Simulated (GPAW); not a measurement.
Sn:

```
CELL_PARAMETERS angstrom
0.00000 3.23334 3.23334
3.23334 0.00000 3.23334
3.23334 3.23334 0.00000
ATOMIC_POSITIONS crystal
Sn 0.75000 0.75000 0.75000
Sn 0.50000 0.50000 0.50000
```

This isn't the form of Sn at room conditions, which is tetragonal (white tin).

* Program: GPAW 26.7.0
* Task: relaxation of cell and atoms
* Functional: PBEsol
* Potentials or basis: PAW data sets generated in the run's folder for this functional
* Cutoff: 600 eV
* Basis: pw
* k mesh: 7 × 7 × 7
* Occupations: fermi-dirac, width 0.05 eV
* Spin: no spin polarisation

At the start: pressure 1.3 GPa; volume 33.80 Å³/atom.

Problem. Where does the relaxation end?

Solution. Over 3 steps the energy falls by 3.7 meV/atom and the volume is 34.74 Å³/atom (+2.8 %); space group Fd-3m (No. 227, to 0.05 Å).

Step by step:
| step | energy change (eV) | largest force (eV/Å) | pressure (GPa) | volume (Å³) |
| --- | --- | --- | --- | --- |
| 1 | 0.0000 | 0.0000 | 1.27 | 67.61 |
| 2 | -0.0028 | 0.0000 | 1.00 | 68.00 |
| 3 | -0.0074 | 0.0000 | 0.04 | 69.47 |

Final structure:
```
CELL_PARAMETERS angstrom
0.00000 3.26283 3.26283
3.26283 0.00000 3.26283
3.26283 3.26283 0.00000
ATOMIC_POSITIONS crystal
Sn 0.75000 0.75000 0.75000
Sn 0.50000 0.50000 0.50000
```

Caveat: the real-space grid changes only in steps as the cell moves.

Cost: the PBEsol cell relaxation behind this (2 atoms in its input) needed 50 s of wall time on one thread of Arm Neoverse V2. The host was shared, so the time is rough.
